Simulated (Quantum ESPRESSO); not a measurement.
The system is KNbO3.

```
Nb K O
1.0
     3.99600    0.00000    0.00000
     0.00000    3.99600    0.00000
     0.00000    0.00000    4.06300
Nb K O
1 1 3
Cartesian
  1.9980 1.9980 2.0315
  0.0000 0.0000 0.0731
  0.0000 1.9980 2.1940
  1.9980 0.0000 2.1940
  1.9980 1.9980 0.1788
```

Measurements of this composition are mostly on another form, of space group No. 38.

| Property | Result |
| --- | --- |
| Program | Quantum ESPRESSO 7.5 |
| Task | single point |
| Functional | PBE |
| Potentials or basis | SSSP 1.3 efficiency PBE |
| Cutoff | 816 eV |
| Density cutoff | 6531 eV |
| k mesh | 7 × 7 × 7 |
| Occupations | fermi-dirac, width 0.05 eV |
| Spin | no spin polarisation |

On this cell: pressure 3.4 GPa; largest force 0.212 eV/Å; band gap on the k mesh 1.66 eV, indirect (least direct gap 2.42 eV).

The same run follows on a disturbed copy (atoms moved at random, drawn with an rms of 0.05 Å):

```xyz
5
Lattice="3.9960 0.0000 0.0000 0.0000 3.9960 0.0000 0.0000 0.0000 4.0630" Properties=species:S:1:pos:R:3 pbc="T T T"
Nb    2.0306    1.9613    1.9829
K    -0.0815   -0.0220    0.0521
O    -0.0052    1.9967    2.1975
O     1.9853    0.0253    2.1657
O     2.0021    1.9836    0.1945
```

**Question.** What does the disturbed cell give?

**Answer.** The energy moves by +14.2 meV/atom; pressure 6.3 GPa; largest force 1.506 eV/Å; band gap on the k mesh 1.82 eV, indirect (least direct gap 2.60 eV).

Forces in eV/Å, atoms in the order of the input:
```
Nb  -0.164 -0.036  1.497
K    0.370  0.015 -0.073
O   -0.090  0.153 -0.043
O   -0.032 -0.299  0.101
O   -0.083  0.167 -1.482
```

Stress tensor (GPa, compression positive):
```
 2.68  0.01 -0.10
 0.01  3.99 -0.11
-0.10 -0.11 12.30
```

Caveats: an odd mesh through Γ misses points on the zone boundary, where band edges often lie.

Run times: of two timed runs behind this (PBE single point; inputs of 5 atoms), the shorter needed 72 s of wall time and the longer 3.6 min, on one thread of Intel Xeon Platinum 8559C (Emerald Rapids). Launch command: `OMP_NUM_THREADS=1 pw.x -in pw.in > pw.out`. The hosts were shared with other jobs.
